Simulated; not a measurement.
# Perturbing Na3YCl6

Base: a refined structure from the COD, ions relaxed with PBE at fixed cell.

```
CELL_PARAMETERS angstrom
6.85580 0.00000 0.00000
0.00000 7.25500 0.00000
-6.70195 0.00000 10.14323
ATOMIC_POSITIONS crystal
Na 0.28762 0.57908 0.76003
Na 0.71238 0.07908 0.73997
Na 0.71238 0.42092 0.23997
Na 0.28762 0.92092 0.26003
Na 0.50000 0.00000 0.00000
Na 0.50000 0.50000 0.50000
Y 0.00000 0.50000 0.00000
Y 0.00000 0.00000 0.50000
Cl 0.90358 0.43328 0.76030
Cl 0.09642 0.93328 0.73970
Cl 0.09642 0.56672 0.23970
Cl 0.90358 0.06672 0.26030
Cl 0.25045 0.19415 0.08060
Cl 0.74955 0.69415 0.41940
Cl 0.74955 0.80585 0.91940
Cl 0.25045 0.30585 0.58060
Cl 0.38105 0.68010 0.06585
Cl 0.61895 0.18010 0.43415
Cl 0.61895 0.31990 0.93415
Cl 0.38105 0.81990 0.56585
```

Atom numbers follow the list; atoms alike are taken as one site, whose name carries the number of the first.

Level of theory: DFT, PBE, plane waves and PAW, scalar-relativistic, 420 eV cutoff, Γ-centred 5×4×3 k-points, Fermi–Dirac smearing 0.02 eV.

Question: Variant: z compressed by 4 %, ions at fixed fractional positions. What happens to the gradients (10²¹ V/m²)?

Answer: 

```
site           atoms  V_zz base  η base  V_zz variant  η variant
 Na1      1, 2, 3, 4      -0.53    0.65         -0.56       0.45
 Na5            5, 6       0.35    0.51         -0.19       0.77
   Y            7, 8       1.34    0.95         -3.23       0.50
 Cl9   9, 10, 11, 12      -3.49    0.93         -2.73       0.54
Cl13  13, 14, 15, 16       4.23    0.35          4.13       0.57
Cl17  17, 18, 19, 20       3.19    0.31          3.16       0.52
```

The largest change of V_zz along a kept axis is on Cl9, from -3.49 to -2.73. The whole tensor moves most on Y, by 3.78 along its most changed direction. In per cent, |V_zz| changes by +4 on Na, -22 to -1 on Cl (all sites that start above 0.5, bar those whose gradient vanishes or changes sign or whose main axis turns by over 40°). Where |V_zz| stays above 0.1 and the axes keep their order, η moves most on Cl9, from 0.93 to 0.54. On Y, Na5 the largest principal value lies along another axis in the second run, so the two V_zz can't be compared directly.

Without spin–orbit coupling (the program notes it for Y) the gradients can shift by some per cent, and by up to a factor of two, as the program warns.
For the variant: The atoms aren't relaxed in the changed cell (largest force 0.5 eV/Å).

Time and hardware: of two timed runs behind this (inputs of 20 atoms), the shorter took 90 s of wall time and the longer 4.2 min, on one thread of Arm Neoverse V2. Launch command: `dft run input.yaml --threads 1 --pin off --max-ram 3072MiB --backend cpu --events-out ev --progress --plain --runs-dir out`. The hosts were shared, so the times are rough. The program was a development build.
